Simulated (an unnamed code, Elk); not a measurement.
**MgS: strain and displacement**

```
CELL_PARAMETERS angstrom
0.00000 2.60165 2.60165
2.60165 0.00000 2.60165
2.60165 2.60165 0.00000
ATOMIC_POSITIONS crystal
Mg 0.00000 0.00000 0.00000
S 0.50000 0.50000 0.50000
```

Atom numbers follow the list: Mg1, S2.

The cell is COD entry 9008672, as deposited and not checked against the literature; nothing was relaxed.

These are results of DFT, PBE, all-electron APW+lo, Dirac cores, scalar-relativistic bands in Elk 11.2.3 with local patches, not measurements.

Sampling and basis: a Γ-centred 8×8×8 k mesh, Fermi–Dirac smearing of 0.0272 eV, R·Kmax = 8 on the mean sphere radius, lmax = 10, no spin polarisation; local orbitals for empty d or f shells were added to the species files; the unnamed code's LAPW agrees with Elk's plain run of this crystal within 0.15 eV in the gap (where the two part, Elk's levels and gaps are left out).

Semilocal functionals give too small gaps.

x, y and z are the Cartesian axes of the cell as listed; fractional coordinates follow a strain, and an engineering shear is twice the off-diagonal strain component.

Vzz stands for the principal value of largest size of the field-gradient tensor, whatever its axis.

Q: With this change (equal xy, yz and zx engineering shear strains of -3 %), what becomes of the field gradients and gap?

A: Vzz in 10²¹ V/m²: Mg1 0 → 0.17 (η = 0.00), S2 0 → -1.59 (η = 0.00); gap on the k mesh 2.79 → 2.49 eV.

Q: With this change (equal xy, yz and zx engineering shear strains of -1 %), what becomes of the field gradients and gap?

A: Vzz in 10²¹ V/m²: Mg1 0 → 0.06 (η = 0.00), S2 0 → -0.54 (η = 0.00); gap on the k mesh 2.79 → 2.70 eV.

Q: With this change (equal xy, yz and zx engineering shear strains of +2 %), what becomes of the field gradients and gap?

A: Vzz in 10²¹ V/m²: Mg1 0 → -0.11 (η = 0.00), S2 0 → 1.12 (η = 0.00); gap on the k mesh 2.79 → 2.68 eV.

Q: With this change (equal xy, yz and zx engineering shear strains of -2 %), what becomes of the field gradients and gap?

A: Vzz in 10²¹ V/m²: Mg1 0 → 0.12 (η = 0.00), S2 0 → -1.07 (η = 0.00); gap on the k mesh 2.79 → 2.60 eV.

Q: With this change (equal xy, yz and zx engineering shear strains of +3 %), what becomes of the field gradients and gap?

A: Vzz in 10²¹ V/m²: Mg1 0 → -0.17 (η = 0.00), S2 0 → 1.70 (η = 0.00); gap on the k mesh 2.79 → 2.61 eV.

Wall time of the runs with 2 atoms in the input: unnamed code, 5.9 s. They ran on one thread of Arm Neoverse N1 or Intel Xeon Platinum 8375C (Ice Lake), where recorded. Some hosts were shared, so the times are rough. The unnamed code was a development build.
